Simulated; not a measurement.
## P2W: projected density of states with PBEsol+U

The system is P2W.

```xyz
6
Lattice="1.5824 -5.5800 0.0000 1.5824 5.5800 0.0000 0.0000 0.0000 4.9732" Properties=species:S:1:pos:R:3 pbc="T T T"
W     1.5824    4.5405    2.4866
W     1.5824   -4.5405    0.0000
P     1.5824    2.2543    1.4935
P     1.5824   -2.2543    3.9801
P     1.5824    0.7823    3.0670
P     1.5824   -0.7823    0.5804
```

```json
{
 "Program": "unnamed code",
 "Task": "projected density of states",
 "Functional": "PBEsol",
 "Potentials or basis": "built-in PAW",
 "Cutoff": "420 eV (not typed: the program's choice for these potentials)",
 "k mesh": "9 × 9 × 6",
 "Occupations": "fermi-dirac, width 0.05 eV",
 "Spin": "no spin polarisation",
 "Hubbard terms": "W d U = 4 eV",
 "Hubbard projectors": "ortho-atomic (the default)",
 "Double counting": "fll (the default)"
}
```

```yaml
Pressure: -1.9 GPa
Largest_force: 0.369 eV/Å
Band_gap_on_the_k_mesh: none (metal or under the smearing width)
Density_of_states_at_the_Fermi_level: 0.77 states/eV per cell
```

Forces on the atoms (eV/Å):
```
W    0.000 -0.060 -0.172
W    0.000  0.060 -0.172
P    0.000  0.078 -0.109
P    0.000 -0.078 -0.109
P    0.000 -0.238  0.282
P    0.000  0.238  0.282
```

Stress tensor (GPa, compression positive):
```
-2.19  0.00  0.00
 0.00 -1.87  0.00
 0.00  0.00 -1.59
```

Levels at points of the mesh, in eV from the Fermi level:
| k point | band 20 | band 21 | band 22 | band 23 | band 24 | band 25 | band 26 | band 27 | band 28 | band 29 |
| --- | --- | --- | --- | --- | --- | --- | --- | --- | --- | --- |
| (0.00, 0.00, 0.00) | -2.30 | -1.94 | -1.28 | -1.17 | -0.74 | 0.49 | 1.31 | 1.51 | 2.31 | 3.05 |
| (0.00, 0.00, -0.50) | -2.63 | -0.96 | -0.96 | -0.01 | -0.01 | 1.12 | 1.12 | 2.20 | 2.20 | 4.10 |

States per cell in windows of 1 eV (zero at the Fermi level; states under -8 eV left out):
```tsv
from (eV)	total	P 3p	W 5d	P 3s	W 6s	W 5p
-8.0	0.80	0.54	0.13	0.05	0.06	0.01
-7.0	2.65	1.75	0.57	0.17	0.12	0.02
-6.0	2.86	1.70	0.78	0.21	0.11	0.02
-5.0	2.82	1.61	0.91	0.15	0.09	0.02
-4.0	5.09	2.70	2.02	0.16	0.08	0.03
-3.0	4.19	2.10	1.85	0.08	0.04	0.02
-2.0	3.74	1.27	2.14	0.09	0.04	0.01
-1.0	1.89	0.39	1.34	0.04	0.01	0.00
0.0	0.73	0.26	0.37	0.05	0.01	0.00
1.0	2.98	1.01	1.39	0.28	0.07	0.00
2.0	3.90	1.13	1.94	0.37	0.10	0.00
3.0	4.39	1.19	2.05	0.48	0.21	0.00
4.0	3.77	1.60	1.06	0.24	0.25	0.00
5.0	4.03	1.74	0.88	0.18	0.29	0.00
6.0	3.03	0.93	0.41	0.11	0.29	0.00
7.0	2.84	0.54	0.22	0.09	0.23	0.00
```

Eigenvalues of the final occupation matrices:
| site | spin | trace | eigenvalues |
| --- | --- | --- | --- |
| site 1 | 1 | 2.66 | 0.42 0.46 0.52 0.55 0.71 |
| site 2 | 1 | 2.66 | 0.42 0.46 0.52 0.55 0.71 |

Run time: 66 s on 2 threads of Arm Neoverse V2, on a shared host, peak memory 1 GiB.

Caveat: U without spin polarisation on a metal has little footing; the PAW data sets come from PBE, with cores solved anew for the run's functional, which leaves a small shift of forces and pressure; the U is typed as a test and isn't derived for this compound; the density of states is complete only up to the lowest level of the last band computed. The run has no spin-orbit coupling, so splittings on W are missing.
